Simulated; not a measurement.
NbP2: how the plane-wave cutoff moves the results

All numbers below come from an electronic-structure code, DFT PBEsol, scalar-relativistic, plane waves, PAW.

```
Nb P
1.0
     4.44400   -1.65186    0.00000
     4.44400    1.65186    0.00000
    -3.68224    0.00000    6.62289
Nb P
2 4
Direct
  0.84015 0.84015 0.79883
  0.15985 0.15985 0.20117
  0.59729 0.59729 0.90152
  0.40271 0.40271 0.09848
  0.13268 0.13268 0.52639
  0.86732 0.86732 0.47361
```

| Quantity | Value |
| --- | --- |
| Γ-centred k-mesh | 12×12×6 |
| occupation rule | Gaussian smearing, 0.1 eV |
| spin treatment | unpolarised |
| valence charge of the PAW sets | Nb 13, P 5 |

The atoms stay fixed while the plane-wave cutoff is varied. ΔE is the energy extrapolated to zero smearing, less that of the reference run (850 eV). The cell isn't necessarily relaxed at this level. Pressure is positive in compression and holds a correction for the finite cutoff (Pulay stress).

Times are rough; the reference took 2.1 min on 1 thread of Intel(R) Xeon(R) Platinum 8259CL CPU @ 2.50GHz (Skylake/Cascade Lake), on a shared host, peak memory 1.5 GiB.

One run gave ΔE = 39.2 meV/atom and P = -5.36 GPa. Which plane-wave cutoff did it use, of 150, 200, 250, 300, 350, 380, 420, 460, 520, 600, 700?

300 eV. All runs:

```csv
cutoff (eV),ΔE (meV/atom),P (GPa),largest change of a force component (eV/Å),plane waves at Γ,wall time (s)
150,5119,-8.70,0.528,417,13
200,1204,-6.03,0.174,633,17
250,244,-4.68,0.087,861,26
300,39.2,-5.36,0.019,1165,33
350,5.53,-5.49,0.001,1443,45
380,1.76,-5.49,0.001,1639,32
420,0.57,-5.49,0.000,1899,60
460,0.34,-5.49,0.000,2199,41
520,0.17,-5.49,0.000,2619,48
600,0.05,-5.49,0.000,3267,62
700,0.02,-5.49,0.000,4075,81
850,0.00,-5.49,0.000,5471,130
```